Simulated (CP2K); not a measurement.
Runs of CP2K 2026.2 on Ta2C. It takes space group P-3m1 (No. 164, trigonal). Conventional cell: a = 3.106 Å, b = 3.106 Å, c = 4.946 Å, α = 90.00°, β = 90.00°, γ = 120.00°. Ta (site symmetry 3m) is surrounded by 3 C at 2.18 Å. C (site symmetry -3m) has 6 Ta at 2.18 Å as nearest neighbours. 

```csv
level,cutoff of the non-local correlation (Ry),gap on the mesh (eV),pressure (GPa),largest force (eV/Å)
revPBE,-,none,3.7,0.15
AM05,-,none,-4.4,0.07
r2SCAN,-,none,1.0,0.26
PBEsol,-,none,-3.4,-
LDA,-,none,(a),0.02
rev-vdW-DF2,300,none,(c),(b)
```

Alike in all rows: task atomic charges; potentials or basis POTENTIAL_UZH Ta GTH-PBE-q13, C GTH-PBE-q4; TZVP-MOLOPT-PBE-GTH basis; no spin polarisation; cell as given; k mesh 10 × 10 × 6; smearing fermi-dirac 0.05 eV.

Task: Fill in the values left out.

Result: (a) -6.1; (b) 0.23; (c) 0.4.

Caveats: the potentials were made for another functional, which shifts forces and pressure; the basis of atomic orbitals isn't converged, which shifts pressures, moduli and gaps.

A k mesh can miss the band edges, and the runs leave out spin-orbit coupling on Ta.

A gap of «none» marks a metal or a gap under the smearing width.

Runs at the PBE level aren't shown here.

Cost: 6 timed runs behind this (inputs of 3 atoms) needed 1.8 to 5.8 min of wall time each (median 2.5 min), on one thread of Arm Neoverse V2. Launch command: `OMP_NUM_THREADS=1 cp2k.psmp -i ta2c_charges.inp -o ta2c_charges.out`. The hosts were shared, so the times are rough.
